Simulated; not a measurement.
The system is TlNi2S2.

```
Tl Ni S
1.0
    -1.89600    1.89600    6.38500
     1.89600   -1.89600    6.38500
     1.89600    1.89600   -6.38500
Tl Ni S
1 2 2
Direct
  0.00000 0.00000 0.00000
  0.25000 0.75000 0.50000
  0.75000 0.25000 0.50000
  0.64000 0.64000 0.00000
  0.36000 0.36000 0.00000
```

```yaml
Program: an electronic-structure code
Task: single point
Functional: PBEsol
Potentials_or_basis: built-in PAW
Cutoff: "420 eV (not typed: the program's choice for these potentials)"
k_mesh: 10 × 10 × 10
Occupations: fermi-dirac, width 0.05 eV
Spin: collinear spin, ferromagnetic start
Starting_moments: "[0.0, 1.0, 1.0, 0.0, 0.0] μB"
```

On this cell: pressure -8.8 GPa; largest force 1.844 eV/Å; net moment 1.30 μB per cell; band gap on the k mesh none (metal or under the smearing width).

The same run follows on a disturbed copy (atoms moved at random, drawn with an rms of 0.05 Å):

```
CELL_PARAMETERS angstrom
-1.89600 1.89600 6.38500
1.89600 -1.89600 6.38500
1.89600 1.89600 -6.38500
ATOMIC_POSITIONS crystal
Tl 0.00294 0.99734 0.00591
Ni 0.24337 0.73496 0.49474
Ni 0.73948 0.24022 0.48172
S 0.64271 0.64518 0.00698
S 0.34761 0.35360 0.98710
```

**Question.** What does the disturbed cell give?

**Answer.** The energy (extrapolated to zero smearing) moves by -13.9 meV/atom; pressure -8.8 GPa; largest force 1.906 eV/Å; net moment 0.00 μB per cell; band gap on the k mesh none (metal or under the smearing width).

Forces in eV/Å, atoms in the order of the input:
```
Tl   0.001 -0.032 -0.024
Ni   0.040 -0.060  0.138
Ni   0.115  0.068  0.107
S   -0.139 -0.049  1.684
S   -0.018  0.072 -1.905
```

Stress tensor (GPa, compression positive):
```
-8.46  0.01  0.19
 0.01 -8.84  0.15
 0.19  0.15 -8.99
```

Caveats: the PAW data sets come from PBE, with cores solved anew for the run's functional, which leaves a small shift of forces and pressure; forces of over 1 eV/Å show positions far from the minimum, so gaps and moduli don't describe the material at rest (some runs); the starting moments weren't kept (some runs).

Of two timed runs behind this (PBEsol single point; inputs of 5 atoms), the shorter needed 34 s of wall time and the longer 13 min, on 2 threads of Arm Neoverse V2. Launch command: `dft run input.yaml --threads 2 --pin off --max-ram 5632MiB --backend cpu --events-out ev --progress --plain --runs-dir out`. The hosts were shared, and the program was a development build.
